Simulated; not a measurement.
ZrC: stiffness from a series of strains

```yaml
crystal:
  lattice:
    - [0.00000, 2.35021, 2.35021]
    - [2.35021, 0.00000, 2.35021]
    - [2.35021, 2.35021, 0.00000]
  atoms:
    - { symbol: Zr, position: [0.50000, 0.50000, 0.50000] }
    - { symbol: C, position: [0.00000, 0.00000, 0.00000] }
```

Atoms are numbered in the order listed.

The conventional cell has a = 4.700 Å, b = 4.700 Å, c = 4.700 Å, α = 90.00°, β = 90.00°, γ = 90.00°. Zr (atom 1) is surrounded by 6 C at 2.35 Å. C (atom 2) has 6 Zr at 2.35 Å as nearest neighbours.

The cell is a measured one (Crystallography Open Database entry 1562921); the temperature and pressure of the measurement aren't taken into account, and nothing was relaxed.

Computed with an electronic-structure code, DFT, PBE, all-electron LAPW, scalar-relativistic.

The runs use a Γ-centred 15×15×15 k mesh, Fermi–Dirac smearing of 0.05 eV, basis error target 0.25 meV/atom, no spin polarisation.

The strain is applied along the Cartesian axes of the cell as listed (γ is the engineering shear, twice εxy = εyz = εzx). Fractional coordinates are held (clamped ions).

σ is the change of stress from the unstrained cell, whose pressure is 1.23 GPa (positive in compression); in σ tension is positive, so slopes are stress–strain coefficients at that pressure. In a metal the k mesh adds noise.

Only quantities that a quadratic follows smoothly over the whole series are listed; rougher ones are left out.

```tsv
γ	σxy (GPa)
-0.0300	-4.38
-0.0200	-2.98
-0.0100	-1.52
0.0000	0.00
0.0100	1.57
0.0300	4.80
```

Problem. Fit the series and read off the stiffness at zero strain.

Solution. Least-squares fits y = p0 + p1 x + p2 x² to the rows give σxy (GPa): p1 = 153, p2 = 230. So C44 (clamped ions) = 153 GPa.

Problem. One run, at γ = 0.0200, is withheld. Predict its row.

Solution. The fits give 3.16; the run gave 3.16.

Cost: 7 timed runs behind this (inputs of 2 atoms) took 24 to 67 s of wall time each (median 42 s), on one thread of Intel Xeon 6975P-C (Granite Rapids) or Intel Xeon Platinum 8488C (Sapphire Rapids). Launch command: `dft run input.yaml --threads 1 --pin off --max-ram 3072MiB --backend cpu --events-out ev --progress --plain --runs-dir out`. The hosts were shared, and the program was a development build.
